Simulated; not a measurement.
Working through a convergence test of the plane-wave cutoff of LaSe, space group Fm-3m

Program: the DFT code, driven from Python.

The cells in order, each with its output:

In [1]:
```python
from dataclasses import dataclass
import warnings

import dft as az
import matplotlib.pyplot as plt
```

In [2]:
```python
@dataclass
class RunConfig:
    k_density: float = 4.3
    max_iterations: int = 150
    filling: str = "fermi_dirac"
    functional: str = "lda"


opts = RunConfig()
```

In [3]:
```python
warnings.simplefilter("ignore", az.DeckWarning)
```

In [4]:
```python
system = (
    az.Lattice.of([0.0, 3.03, 3.03], [3.03, 0.0, 3.03], [3.03, 3.03, 0.0])
    .atom("La", [0.0, 0.0, 0.0])
    .atom("Se", [0.5, 0.5, 0.5])
)

base = (
    system.calculation()
    .kpoints(density=opts.k_density)
    .scf(max_iterations=opts.max_iterations)
    .occupations(opts.filling)
    .functional(opts.functional)
    .eigensolver("davidson")
    .stress()
)
```

In [5]:
```python
rows = []
for value in [250, 300, 350, 400, 450, 500]:
    r = base.basis(value).run().report
    rows.append((value, r["free_energy_ev"] / len(r["lattice"]["sites"]), r["n_iterations"], sum(r["stress_gpa"][i][i] for i in range(3)) / 3, r["n_pw"]))

print(" cutoff (eV)   F/atom (eV)    iterations       P (GPa)   plane waves")
for row in rows:
    print(f"{str(row[0]):>12s}  {row[1]:12.5f}  {row[2]:12d}  {row[3]:12.3f}  {row[4]:12d}")
```
```text
 cutoff (eV)   F/atom (eV)    iterations       P (GPa)   plane waves
         250   -5731.43312             7        -2.973           531
         300   -5731.71859             6        -2.960           645
         350   -5731.75203             6        -3.020           869
         400   -5731.75472             7        -3.027           965
         450   -5731.75522             6        -3.027          1243
         500   -5731.75547             6        -3.028          1411
```

In [6]:
```python
# the last row is the reference
for row in rows[:-1]:
    shift = 1000 * (row[1] - rows[-1][1])
    print(f"{row[0]}: {shift:+.2f} meV/atom" + ("  (within 2 meV)" if abs(shift) < 2 else ""))
plt.figure(figsize=(4.5, 3))
plt.plot([str(row[0]) for row in rows], [1000 * (row[1] - rows[-1][1]) for row in rows], "o-")
plt.xlabel("cutoff (eV)")
plt.ylabel("F - F(last) (meV/atom)")
plt.tight_layout()
plt.savefig("ecut.png", dpi=100)
```
```text
250: +322.36 meV/atom
300: +36.88 meV/atom
350: +3.44 meV/atom
400: +0.75 meV/atom  (within 2 meV)
450: +0.26 meV/atom  (within 2 meV)
```

From 400 eV on it stays within 2 meV an atom of the value at 500 eV; the first row (250 eV) is off by 322.4 meV and the last but one by 0.26 meV. The energy falls steadily, as expected when plane waves are added. The pressure moves from -2.97 to -3.03 GPa (the program's stress holds a Pulay correction, so it settles early).

What to keep in mind:
- For a metal this k-point mesh is coarse: on a finer one energies can move by several to tens of meV an atom and pressures by half a GPa or more, differences at one mesh by less.
- Pressure is positive in compression.
- The starting cell is as deposited in a crystallographic database; the results hold for this polymorph, which needn't be the stable one.
- Shifts are counted from the last row, which is itself no proven limit.
- The script silences the warnings on its input, which a real study should read.
- The whole script took 18 s on 1 thread of Intel(R) Xeon(R) Platinum 8375C CPU @ 2.90GHz (Ice Lake) (shared host), peak memory 0.49 GiB.

(Lines on the test bed's own set-up are left out of the output.)
